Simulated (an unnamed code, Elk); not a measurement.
## Deep levels in LaSb

```
La Sb
1.0
     0.00000    3.28119    3.28119
     3.28119    0.00000    3.28119
     3.28119    3.28119    0.00000
La Sb
1 1
Direct
  0.00000 0.00000 0.00000
  0.50000 0.50000 0.50000
```

Atoms are numbered in the order listed.

Conventional cell: a = 6.562 Å, b = 6.562 Å, c = 6.562 Å, α = 90.00°, β = 90.00°, γ = 90.00°. La (atom 1) has 6 Sb at 3.28 Å as nearest neighbours. Sb (atom 2) has 6 La at 3.28 Å as nearest neighbours.

Structure from Materials Project entry mp-1065 (possibly hypothetical), not relaxed further.

Level of theory: Elk 11.2.3 with local patches, DFT, PBE, all-electron APW+lo, Dirac cores, scalar-relativistic bands.

Sampling and basis: a Γ-centred 9×9×9 k mesh, Fermi–Dirac smearing of 0.0816 eV, R·Kmax = 8 on the mean sphere radius, lmax = 10, no spin polarisation; local orbitals for empty d or f shells were added to the species files; the unnamed code's LAPW agrees with Elk's plain run of this crystal in finding no gap (where the two part, Elk's levels and gaps are left out).

Levels are Kohn–Sham eigenvalues in eV below the Fermi level. Cores are solved by the Dirac equation on point nuclei, without Breit or QED terms; the bands are scalar-relativistic. These are initial-state values: measured binding energies are usually larger (except deep s levels of the heaviest atoms), while splittings and shifts carry over better.

La1 (sphere radius 2.80 bohr, 54.49 e inside): 1s 38713.4, 2s 6154.7, 2p1/2 5803.9, 2p3/2 5390.7, 3s 1311.12, 3p1/2 1163.29, 3p3/2 1082.76, 3d3/2 823.95, 3d5/2 806.73, 4s 259.45, 4p1/2 205.07, 4p3/2 187.95, 4d3/2 98.85, 4d5/2 95.88
Sb2 (sphere radius 2.60 bohr, 49.16 e inside): 1s 30279.3, 2s 4601.2, 2p1/2 4304.1, 2p3/2 4052.3, 3s 897.39, 3p1/2 775.97, 3p3/2 729.51, 3d3/2 515.21, 3d5/2 505.55, 4s 142.82, 4p1/2 101.77, 4p3/2 93.19

Problem. What are the spin–orbit splittings of the core shells of Sb2?

Solution. 2p 251.8 eV, 3p 46.5 eV, 3d 9.7 eV, 4p 8.6 eV.

Wall-clock with 2 atoms in the input: unnamed code, 19 s on one thread (processor not recorded). Time covers all that its run computed. Some hosts were shared with other jobs. The unnamed code was a development build.
